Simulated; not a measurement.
A crystal relaxed with r2SCAN in a plane-wave code has space group F-43m (No. 216) and a = 7.335 Å.

```tsv
atom	site	x	y	z
Cs	4a	0.0000	0.0000	0.0000
B	4b	0.5000	0.0000	0.0000
Xx	16e	0.0965	0.4035	0.0965
```

With r2SCAN the valence top lies at W and the conduction bottom at X, 6.099 eV higher; the smallest vertical gap, at X, is 6.102 eV. Least and direct gap differ so little that the kind isn't settled. With HSE06 the valence top lies at W and the conduction bottom at X, 6.908 eV higher; the smallest vertical gap, at X, is 6.913 eV. Least and direct gap differ so little that the kind isn't settled. Meshes: r2SCAN 6×6×6, HSE06 4×4×4. r2SCAN's ε∞ is 2.3 in all directions.

**Question.** Which element is Xx?
A. I
B. H
C. F
D. K

**Answer.** B. Xx is H: CsBH4 (F-43m) from a database structure. Cs has 12 H at 3.12 Å and 6 B at 3.67 Å; B has 4 H at 1.23 Å and 6 Cs at 3.67 Å; H has 1 B at 1.23 Å and 3 Cs at 3.12 Å.

(Simulation; spin polarisation is off.)

Spin-orbit coupling is left out.

The meshes of the hybrids are coarse, so their gaps aren't converged to the digits shown.

Run times: 8 timed runs behind this (inputs of 6 atoms) took 1.2 to 30 s of wall time each (median 5.3 s), on 4 threads of Arm Neoverse V1. Among them: r2SCAN single point, 2.9 s; r2SCAN relaxation, 7.7 s; HSE06 single point, 30 s. The times give a sense of scale, and aren't a controlled comparison. The hosts were shared, and the program was a development build.
